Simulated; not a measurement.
Crystal: EuGe3Rh.

```
CELL_PARAMETERS angstrom
-2.20492 2.20492 5.03500
2.20492 -2.20492 5.03500
2.20492 2.20492 -5.03500
ATOMIC_POSITIONS crystal
Eu 0.00196 0.00196 0.00000
Rh 0.34877 0.34877 0.00000
Ge 0.58654 0.58654 0.00000
Ge 0.74427 0.24427 0.50000
Ge 0.24427 0.74427 0.50000
```

The cell is a database's computed one.

| Quantity | Value |
| --- | --- |
| Program | unnamed code |
| Task | relaxation of cell and atoms |
| Functional | PBE |
| Potentials or basis | built-in PAW |
| Cutoff | 420 eV (not typed: the program's choice for these potentials) |
| k mesh | 9 × 9 × 9 |
| Occupations | fermi-dirac, width 0.05 eV |
| Spin | collinear spin, ferromagnetic start |
| Starting moments | [7.0, 0.6, 0.0, 0.0, 0.0] μB |

At the start: volume 19.58 Å³/atom.

Q: Where does the relaxation end?

A: It ends after 4 steps and the volume is 19.97 Å³/atom (+2.0 %); space group I4mm (No. 107, to 0.05 Å); moment 6.73 μB per cell.

The path:
```csv
step,energy change (eV),largest force (eV/Å),volume (Å³)
1,0.0000,0.0582,97.91
2,-0.0090,0.0214,100.22
3,-0.0096,0.0077,99.83
4,-0.0103,0.0077,99.83
```

Final structure:
```yaml
crystal:
  lattice:
    - [-2.21890, 2.21890, 5.06913]
    - [2.21890, -2.21890, 5.06913]
    - [2.21890, 2.21890, -5.06913]
  atoms:
    - { symbol: Eu, position: [0.00244, 0.00244, 0.00000] }
    - { symbol: Rh, position: [0.34860, 0.34860, 0.00000] }
    - { symbol: Ge, position: [0.58572, 0.58572, 0.00000] }
    - { symbol: Ge, position: [0.74452, 0.24452, 0.50000] }
    - { symbol: Ge, position: [0.24452, 0.74452, 0.50000] }
```

Caveat: the plane-wave basis is chosen anew once the cell has moved, so the energies of steps on either side of that aren't comparable; without U or exact exchange the f levels are misplaced, which can close gaps and shift moments and volumes.

Time and hardware: the PBE cell relaxation behind this (5 atoms in its input) took 1.8 min (wall time) on 2 threads of Intel Xeon Platinum 8488C (Sapphire Rapids), with a peak memory of 0.86 GiB. Command: `dft run input.yaml --threads 2 --pin off --max-ram 5632MiB --backend cpu --events-out ev --progress --plain --runs-dir out`. The host was shared, and the program was a development build.
